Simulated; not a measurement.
**LuPO4: gradients before and after relaxing the atoms**

Start: a COD entry (listed for 1273 K).

Space group I4_1/amd:1 (No. 141); a = 6.8295, c = 5.9981 Å.

| site | Wyckoff | site symmetry | x | y | z |
| --- | --- | --- | --- | --- | --- |
| Lu | 4a | -4m2 | 0.0000 | 0.5000 | 0.2500 |
| P | 4b | -4m2 | 0.0000 | 0.0000 | 0.5000 |
| O | 16h | .m. | 0.0000 | 0.1768 | 0.3431 |

One atom of each set is listed; the run and its k-mesh use a cell of 12 atoms with edges of 5.68, 5.68, 5.68 Å.

Computed with an electronic-structure code: DFT, PBE, plane waves and PAW, scalar-relativistic, 420 eV cutoff, Γ-centred 5×5×5 k-points, Fermi–Dirac smearing 0.02 eV.

The largest force at the start is 1.2 eV/Å. Relaxing the ions at fixed cell moves them by 0.035 Å at most (atom 12, O) and 0.029 Å rms.

| site | moved (Å) | first shell before | first shell after | V_zz before (10²¹ V/m²) | η before |
| --- | --- | --- | --- | --- | --- |
| Lu | 0.000 | 8 O at 2.28–2.39 Å | 8 O at 2.27–2.36 Å | -2.43 | 0.00 |
| P | 0.000 | 4 O at 1.53 Å | 4 O at 1.55 Å | -0.33 | 0.00 |
| O | 0.035 | 1 P at 1.53 Å, 2 Lu at 2.28–2.39 Å | 1 P at 1.55 Å, 2 Lu at 2.27–2.36 Å | 8.78 | 0.29 |

Q: What are V_zz and η after the relaxation?

A: 

```csv
site,V_zz after,η after,change of V_zz
Lu,-3.98,0.00,-1.55
P,-0.65,0.00,-0.32
O,9.36,0.21,+0.58
```

The largest change of V_zz is on Lu, from -2.43 to -3.98. In per cent, |V_zz| changes by +64 on Lu, +7 on O (all sites that start above 0.5).

Without spin–orbit coupling the gradients at and beside Lu can be off by some per cent, at some sites by more.
Before: At this cell the principal stresses reach 6 GPa in size with PBE, which can matter for small gradients.

Of two timed runs behind this (inputs of 12 atoms), the shorter needed 21 s of wall time and the longer 51 s, on one thread of Arm Neoverse V1. Launch command: `dft run input.yaml --threads 1 --pin off --max-ram 2560MiB --backend cpu --events-out ev --progress --plain --runs-dir out`. The hosts were shared with other jobs. The program was a development build.
